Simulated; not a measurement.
# How the vibrations of CaF2 change with volume

The calculation used an electronic-structure code, DFT PBE, scalar-relativistic, plane waves, PAW. Plane waves to 420 eV; Γ-centred k mesh 8×8×8; fixed occupations. No spin polarisation. Phonons by linear response, acoustic sum rule imposed.

The cell, relaxed at this level:
```xyz
3
Lattice="0.0000 2.7554 2.7554 2.7554 0.0000 2.7554 2.7554 2.7554 0.0000" Properties=species:S:1:pos:R:3 pbc="T T T"
Ca    0.0000    0.0000    0.0000
F     1.3777    1.3777    1.3777
F     4.1332    4.1332    4.1332
```

Cells at 0.98 and 1.02 times the equilibrium volume were relaxed in shape and atoms as far as symmetry leaves them free; γ = −d ln ν / d ln V, modes matched by rank.

Problem. Give the optical frequencies at Γ without the LO field (cm⁻¹) at the three volumes and the mode Grüneisen parameters.

Solution.
```
0.98 V    V  1.02 V     γ  degeneracy
   242  228     215  2.88           3
   316  306     296  1.56           3
```

Problem. What pressures hold the two strained cells, and what bulk modulus follows?

Solution. 1.64 GPa at 0.98 V and -1.46 GPa at 1.02 V, so B = −dP/d ln V ≈ 78 GPa.

Problem. How does the gap respond?

Solution. It is 7.26, 7.14 and 7.03 eV at 0.98, 1 and 1.02 V: dE_g/d ln V = -5.9 eV.

Problem. And the dielectric constants (a third of the trace)?

Solution. ε∞: 2.28, 2.26, 2.25; ε0: 8.2, 8.7, 9.4, in order of rising volume.

Wall-clock times, where recorded: PBE single point (2 runs, 3 atoms), 1.4 to 1.8 s each on one thread of AMD EPYC 7R43 (Zen 3); PBE cell relaxation (3 atoms), 4.6 s on one thread of Intel Xeon Platinum 8259CL (Skylake/Cascade Lake); PBE phonon run (3 runs), 35 to 37 s each on one thread of AMD EPYC 7R43 (Zen 3). Each time covers all that its run computed. The hosts were shared with other jobs. The program was a development build.
